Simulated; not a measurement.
What a change of settings does to a run on TePb

The cell is the one relaxed in the Materials Project (mp-20943), not relaxed further here; entries there can be hypothetical.

First run: DFT, PBE, all-electron LAPW, scalar-relativistic.

Command: `dft run input.yaml --threads 1 --pin off --max-ram 2048MiB --backend cpu --events-out ev --progress --plain --runs-dir out` The run took 16 s on 1 thread of Arm Neoverse V1, on a shared host, peak memory 0.36 GiB.

```yaml
crystal:
  lattice:
    - [4.002287, 0.0, 0.0]
    - [0.0, 4.002287, 0.0]
    - [0.0, 0.0, 4.002287]
  atoms:
    - { symbol: Te, position: [0.5, 0.5, 0.5] }
    - { symbol: Pb, position: [0.0, 0.0, 0.0] }
kpoints:
  mp_grid: { grid: [10, 10, 10] }
scf:
  occupations: { method: fermi_dirac, width: 0.08 }
hamiltonian:
  xc: pbe
  pseudopotentials:
    kind: all_electron
    lapw: { basis_error: 0.001 }
    nuclear_model: point
output:
  forces: true
  stress: true
  eigenvalues: true
```

Result: converged; pressure -0.22 GPa; no gap on the k mesh; 10 SCF iterations.

Spin–orbit coupling is left out, though it moves levels of the heavy atoms by tenths of an eV or more.

The input is then changed:

```diff
@@ -8,5 +8,5 @@
     - { symbol: Pb, position: [0.0, 0.0, 0.0] }
 kpoints:
-  mp_grid: { grid: [10, 10, 10] }
+  mp_grid: { grid: [5, 5, 5] }
 scf:
   occupations: { method: fermi_dirac, width: 0.08 }
```

What does the second run give?

It converged; energy at zero smearing +7.5 meV/atom from the first run; pressure -0.41 GPa; no gap on the k mesh; 8 SCF iterations.

The results part of its log:

```
SCF 1 converged in 8 iterations: F = -753115.941900 eV  dr2 = 2.29e-8
SCF converged after 8 iterations
Free energy (F): -753115.941900 eV
Harris-Foulkes:  -753115.941900 eV  (|F-HF|=6.05e-9)
Internal energy: -753115.913968 eV  (E = F + TS)
E sigma→0 (E₀):  -753115.927934 eV
Entropy (-TS):   -0.027932 eV (-13.966 meV/atom)
Fermi energy:    12.815513 eV
--- Per-component energies (eV) ---
  E_band       = -3354.606740
  E_kinetic    = 851387.833383
  E_xc         = -15373.623410
  E_electrostatic = -1589130.123940  (all electrons and nuclei)
  E_smearing   = -0.027932  (= −TS)
  E_closure    = 0.000000  (closes the sum)
  E_atoms      = -753108.897137  (free atoms, spherical and without spin; not in F)
  Σ components = -753115.941900   (vs F -753115.941900, Δ=0.00e0)
  Basis errors (estimates in eV, not in F): energy 2.8e-4 per atom: plane waves 2.6e-4 (1.3e-4 summed), levels above the bands 1.3e-47, relativity 1.2e-8, radial functions 1.8e-5, core shells 5.3e-10; eigenvalues (radial functions only) 7.2e-6; not estimated: angular momenta, meshes, grids; target (lapw.basis_error) 1.0e-3; muffin-tin radii Te 1.685 Å, Pb 1.781 Å
--- Forces (eV/Å), atoms counted from 1 ---
  atom   1  Te     0.00000000     0.00000000     0.00000000
  atom   2  Pb    -0.00000000     0.00000000    -0.00000000
  max |Σ_I F_I| component: 1.31e-30 eV/Å
--- Stress (GPa, compression-positive) ---
       -0.406407       0.000000       0.000000
        0.000000      -0.406407       0.000000
        0.000000       0.000000      -0.406407
  P = ⅓ Tr σ = -0.4064 GPa (-4.064 kbar)
--- Band table (eV; the first three rows and the last of 10) ---
  k-point 0: bands = ["-146.1270", "-126.9731", "-115.8742", "-115.8742", "-115.8742", "-115.8732", "-115.8732", "-115.8732", "-115.8719", "-96.1519", "-96.1519", "-96.1519", "-68.6834", "-68.6834", "-68.6834", "-23.4791", "-23.4791", "-23.4769", "-23.4769", "-23.4769", "-4.2131", "-4.2131", "-4.1311", "-4.1311", "-4.1311", "0.7174", "6.1243", "11.3154", "11.3154", "11.3154", "16.9194", "16.9194", "18.1462", "18.1462", "18.1462", "22.8605"]
  k-point 1: bands = ["-146.1270", "-126.9731", "-115.8742", "-115.8742", "-115.8742", "-115.8732", "-115.8732", "-115.8732", "-115.8719", "-96.1519", "-96.1519", "-96.1519", "-68.6834", "-68.6834", "-68.6834", "-23.4791", "-23.4778", "-23.4772", "-23.4772", "-23.4769", "-4.2119", "-4.1892", "-4.1399", "-4.1399", "-4.1305", "1.0283", "5.4946", "11.1669", "11.6622", "11.6622", "16.1062", "17.2069", "17.2103", "17.2103", "18.9534", "22.2162"]
  k-point 2: bands = ["-146.1270", "-126.9731", "-115.8742", "-115.8742", "-115.8742", "-115.8732", "-115.8732", "-115.8732", "-115.8719", "-96.1519", "-96.1519", "-96.1519", "-68.6835", "-68.6834", "-68.6834", "-23.4790", "-23.4777", "-23.4777", "-23.4768", "-23.4756", "-4.2100", "-4.1542", "-4.1542", "-4.1506", "-4.1295", "1.8056", "4.1876", "11.7308", "12.4879", "12.4879", "13.7157", "15.5888", "15.5888", "17.9854", "20.1454", "22.9133"]
  k-point 9: bands = ["-146.1270", "-126.9731", "-115.8742", "-115.8742", "-115.8742", "-115.8732", "-115.8732", "-115.8732", "-115.8719", "-96.1519", "-96.1519", "-96.1519", "-68.6835", "-68.6835", "-68.6835", "-23.4785", "-23.4785", "-23.4785", "-23.4738", "-23.4738", "-4.1820", "-4.1788", "-4.1788", "-4.1115", "-4.1115", "2.9893", "5.4791", "9.8994", "10.1597", "10.1597", "12.6374", "12.6374", "13.8267", "23.7443", "24.7272", "24.7272"]
```
